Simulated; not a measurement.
# La3AlN (Pm-3m): band structure with HSE06

Aim: the band structure of La3AlN with HSE06.

All numbers are computed with an electronic-structure code; they aren't measurements. Logs are shortened: lines on timing, memory, paths and dates and some standing lists are left out, and cuts for length are marked.

## 1. The structure

The structure is cubic, space group Pm-3m (No. 221). Conventional cell: a = 5.098 Å, b = 5.098 Å, c = 5.098 Å, α = 90.00°, β = 90.00°, γ = 90.00°. La (site symmetry 4/mmm) is surrounded by 2 N at 2.55 Å. Al (site symmetry m-3m) is surrounded by 12 La at 3.60 Å. N (site symmetry m-3m) has 6 La at 2.55 Å as nearest neighbours.

The cell comes from a database or a generator and needn't be the stable form of this composition.

## 2. Band structure, HSE06

Input file input:

```
crystal:
  lattice:
    - [5.0975180767, 0.0, 0.0]
    - [0.0, 5.0975180767, 0.0]
    - [0.0, 0.0, 5.0975180767]
  atoms:
    - { symbol: La, position: [0.5, 0.0, 0.5] }
    - { symbol: La, position: [0.0, 0.5, 0.5] }
    - { symbol: La, position: [0.5, 0.5, 0.0] }
    - { symbol: Al, position: [0.0, 0.0, 0.0] }
    - { symbol: "N", position: [0.5, 0.5, 0.5] }
hamiltonian:
  xc: hse06
  pseudopotentials: { kind: paw }
kpoints:
  mp_grid: { grid: [4, 4, 4] }
  band_path:
    path:
      - [[0.0, 0.0, 0.0], [0.0, 0.5, 0.0], [0.5, 0.5, 0.0], [0.0, 0.0, 0.0], [0.5, 0.5, 0.5], [0.0, 0.5, 0.0]]
      - [[0.5, 0.5, 0.0], [0.5, 0.5, 0.5]]
    npoints: 4
scf:
  occupations: { method: fermi_dirac, width: 0.05 }
  n_extra_bands: 12
output:
  forces: true
  stress: true
  eigenvalues: true
  fatbands: false
```

Potentials or basis: built-in PAW.

Log:

```text
Warning: output.stress: scf.convergence.dr2_threshold = 1e-7 eV (the SCF's general default) is looser than the 5e-10 eV advised for a printed stress (1e-10 eV for each atom of the cell: 5). What an SCF threshold leaves in a stress goes as its square root, and in the free energy as the threshold itself, and one threshold admits the most on a small cell: of the crystals measured, under no hybrid functional and no lock of the moments, on runs that ended without the residual-converged pass, on stresses that held no estimate of that error, the worst erred by over 100 MPa in a component at 1e-7 eV an atom and by under 5 at 1e-10. Set scf.convergence.dr2_threshold to 5e-10 eV or tighter. The threshold is an SCF's pass mark: one that does not reach it within its budget of iterations ends unconverged, or closes short of it on a stop that the run arms, and scf.convergence.dr2_threshold's page says what that costs each kind of run
Warning: output.stress: scf.exx.energy_threshold = 1e-6 eV is looser than the 5e-8 eV advised for a stress under a hybrid functional (1e-8 eV for each atom of the cell: 5). Every SCF of the exchange loop can meet its threshold on dr2 while the loop round them stops early: no threshold on dr2 bounds what that leaves in the stress. Set scf.exx.energy_threshold to 5e-8 eV or tighter. The threshold is the loop's pass mark: a loop that does not reach it within its budget of cycles ends unconverged, and scf.exx.energy_threshold's page has the law
scf.n_extra_bands = 12 over 21 filled bands (N_el = 41.0): the run solves 33 bands
GPUs: using 1 of 1 available (devices: 1).
Engine: dft, x86_64-unknown-linux-gnu
Pseudopotentials: kind: paw
Pseudopotential: La, paw, valence charge 11, recommended cutoff 420 eV (normal), La.paw
Pseudopotential: Al, paw, valence charge 3, recommended cutoff 420 eV (normal), Al.paw
Pseudopotential: N, paw, valence charge 5, recommended cutoff 420 eV (normal), N.paw
Functional definition: HSE06
  parameter a = 0.25
  parameter omega = 0.11/bohr
  exchange = pbe_x - a*pbe_x_sr(omega) + a*exact_x_sr(omega)
  correlation = pbe_c
device memory: the entry about to start is reckoned to put 1.2 GiB on a device that reports 40.8 GiB free (of which the cap on the GPU budget leaves the run 18.0 GiB)
GPU FFT provider: cuFFT
GPU libraries: cuBLAS 13.8.2, cuFFT 12.4.0, cuSOLVER 12.3.4
Crystal: 5 atoms, lattice volume = 132.457 Å³
Basis set: ecut = 420 eV, 2553 PW (Γ), exchange–correlation on 72×72×72 points (8 copies of the dense FFT grid, shifted against one another)
Bands: 33, of which v1, the nominal top of the filled ones, is band 21 counted from 1 (20 counted from 0)
Symmetry: 48 space group operations
Space group: Pm-3m (ITA 221), of the structure as read, at distance tolerance 5.1e-5 Å
k-points: 10 of 64
Non-local potential: La, projectors of the file, l = 0: 3, l = 1: 2, l = 2: 2, l = 3: 3
Non-local potential: Al, projectors of the file, l = 0: 2, l = 1: 2, l = 2: 1
Non-local potential: N, projectors of the file, l = 0: 2, l = 1: 2, l = 2: 1
PAW form: soft (Blöchl's): semilocal exchange-correlation on the pseudo side does not see the compensation charge
PAW frozen core: La, regenerated for the run's functional, and the local potential with it (the file was generated under x = pbe(κ = 0.804, μ = 0.2195149727645171), c = pbe(β = 0.06672455060314922))
PAW frozen core: Al, regenerated for the run's functional, and the local potential with it (the file was generated under x = pbe(κ = 0.804, μ = 0.2195149727645171), c = pbe(β = 0.06672455060314922))
PAW frozen core: N, regenerated for the run's functional, and the local potential with it (the file was generated under x = pbe(κ = 0.804, μ = 0.2195149727645171), c = pbe(β = 0.06672455060314922))
PAW one-centre angular grid: La, 590 points (default); XC on 64 Gauss nodes
PAW one-centre angular grid: Al, 110 points (default); XC on 64 Gauss nodes
[... 66 lines left out ...]
device memory: the entry about to start is reckoned to put 0.8 GiB on a device that reports 31.5 GiB free (of which the cap on the GPU budget leaves the run 18.0 GiB)
NSCF: frozen V_eff on 26 k-points, pencils in batches of 32, up to order 148
hybrid SCF converged: 2 outer / 13 inner (+14 warm-up), last move |dexx| = 2.92e-6 eV, tail = 2.34e-8 eV
Stability not checked: this state was not tested for a lower state beside it, because the functional holds exact exchange (a hybrid, or Hartree-Fock), whose exchange loop this test does not read (fock_operator; see scf.lower_state_search)
Free energy (F): -19689.389650 eV
Frozen-core exchange: fock
Harris-Foulkes:  -19689.389650 eV  (|F-HF|=4.62e-10)
Internal energy: -19689.371788 eV  (E = F + TS)
E sigma→0 (E₀):  -19689.380719 eV
Entropy (-TS):   -0.017862 eV (-3.572 meV/atom)
Fermi energy:    10.648462 eV
--- Per-component energies (eV) ---
  E_band       = -173.406422
  E_kinetic    = 728.020498
  E_local      = -1473.799145  (includes V_loc(G=0)·N_el)
  E_nonlocal   = 335.098869
  E_hartree    = 524.039290
  E_xc         = -420.033331
  E_vxc        = -441.170718  (∫ρ·V_xc dr)
  E_exx        = -81.185747  (= α·E_x^exact, valence–valence)
  E_paw        = -16871.050911  (= ΣΔE_a)
  E_vpaw       = -207.263518  (= ΣTr[D̂ρ^β])
  E_aug_tail   = 0.000088  (compensation charges beyond the density's cutoff)
  E_ewald      = -2429.884219
  E_core_change = -0.577182  (= ΣΔE_core)
  E_smearing   = -0.017862  (= −TS)
  E_closure    = 0.000003  (closes the sum)
  Σ components = -19689.389650   (vs F -19689.389650, Δ=3.64e-12)
--- Forces (eV/Å), atoms counted from 1 ---
  atom   1  La     0.00000000    -0.00000000     0.00000000
  atom   2  La     0.00000000    -0.00000000    -0.00000000
  atom   3  La     0.00000000    -0.00000000    -0.00000000
  atom   4  Al    -0.00000000     0.00000000     0.00000000
  atom   5  N      0.00000000    -0.00000000     0.00000000
  max |Σ_I F_I| component: 5.19e-29 eV/Å
--- Stress (GPa, compression-positive) ---
       -0.206441       0.000000       0.000000
        0.000000      -0.206441       0.000000
        0.000000       0.000000      -0.206441
  P = ⅓ Tr σ = -0.2064 GPa (-2.064 kbar)
--- Band table (eV; the first three rows and the last of 10) ---
  k-point 0: bands = ["-25.0113", "-24.6524", "-24.6524", "-8.2906", "-8.2906", "-8.2906", "-7.2562", "-7.2562", "-7.2562", "-6.8651", "-6.8651", "-6.8651", "-5.2132", "4.4321", "8.4596", "8.4596", "8.4596", "9.4801", "9.4801", "9.6857", "9.6857", "9.6857", "11.6560", "11.6560", "11.6560", "13.8895", "13.8895", "13.8895", "13.9858", "14.6558", "14.6558", "14.6558", "14.7016"]
  k-point 1: bands = ["-24.9662", "-24.6979", "-24.6517", "-8.3463", "-8.1878", "-8.1878", "-7.3389", "-7.3120", "-7.3120", "-7.2841", "-6.9388", "-6.9388", "-4.3957", "4.9202", "7.2279", "8.2540", "8.2540", "8.7962", "9.8613", "9.8613", "9.9205", "10.1491", "11.6313", "11.8279", "11.8279", "12.7800", "14.4248", "14.4248", "14.4561", "14.5238", "14.6625", "14.6625", "14.7476"]
  k-point 2: bands = ["-24.8938", "-24.7707", "-24.6509", "-8.4005", "-8.0499", "-8.0499", "-7.6394", "-7.4194", "-7.4194", "-7.3118", "-6.9955", "-6.9955", "-3.7020", "5.6517", "6.1601", "7.7534", "8.1411", "8.1411", "9.7369", "9.7369", "10.2512", "11.2057", "12.0827", "12.5915", "13.2056", "13.2056", "13.2867", "13.2867", "13.3563", "13.7000", "14.7365", "14.7365", "14.9693"]
  k-point 9: bands = ["-24.7662", "-24.7662", "-24.7662", "-10.0086", "-8.0451", "-8.0451", "-8.0451", "-6.8495", "-6.8495", "-6.8100", "-6.8100", "-6.8100", "-2.1645", "5.0827", "5.4164", "5.4164", "5.4164", "10.6786", "10.6786", "10.6786", "11.4553", "11.4553", "11.4553", "12.4649", "12.4649", "12.4649", "14.0123", "14.0123", "14.0123", "14.5534", "14.5534", "14.5988", "14.5988"]
```

bands.tsv:

```text
[... 41 lines left out ...]
4.505436	-35.415656	-35.415050	-35.415050	-20.579122	-18.695981	-18.648405	-18.648405	-17.591447	-17.507244	-17.507244	-17.498526	-17.458871	-12.933475	-5.469990	-5.179608	-5.179608	-4.908455	-0.457981	-0.457981	-0.208114	0.916634	1.242144	1.242144	1.745493	1.745493	1.905744	3.107516	3.506094	3.506094	3.862253	3.874295	3.892029	3.903919
4.659511	-35.414711	-35.414711	-35.414711	-20.657064	-18.693600	-18.693600	-18.693600	-17.498021	-17.498021	-17.458465	-17.458465	-17.458465	-12.812946	-5.565798	-5.232041	-5.232041	-5.232041	0.030113	0.030113	0.030113	0.806846	0.806846	0.806846	1.816392	1.816392	1.816392	3.363856	3.363856	3.363856	3.904884	3.904884	3.950333	3.950333
```

It took 74 s on 1 × NVIDIA H100 80GB HBM3 with 2 threads of AMD EPYC 7R13 (Zen 3), shared host; peak memory 2.7 GiB.

Results:

```
Free energy            : -19689.3896 eV
Pressure               : -0.2 GPa
Band gap on the k mesh : none (metal or under the smearing width)
```

Levels at the corners of the path, in eV from the Fermi level:
```csv
point,band 18,band 19,band 20,band 21,band 22,band 23
Γ,-1.17,-1.17,-0.96,-0.96,-0.96,1.01
X,-2.51,-0.91,-0.91,-0.40,0.56,1.43
M,-1.62,-1.61,-1.61,1.51,1.51,1.54
Γ,-1.17,-1.17,-0.96,-0.96,-0.96,1.01
R,0.03,0.03,0.03,0.81,0.81,0.81
X,-2.51,-0.91,-0.91,-0.40,0.56,1.43
M,-1.62,-1.61,-1.61,1.51,1.51,1.54
R,0.03,0.03,0.03,0.81,0.81,0.81
```

Caveat: the magnetic or orbital state may not be the lowest; spin-orbit coupling is left out, which moves the levels of the heavy elements; the PAW data sets come from PBE, with cores solved anew for the run's functional, which leaves a small shift of forces and pressure; the thresholds are loose for stress.
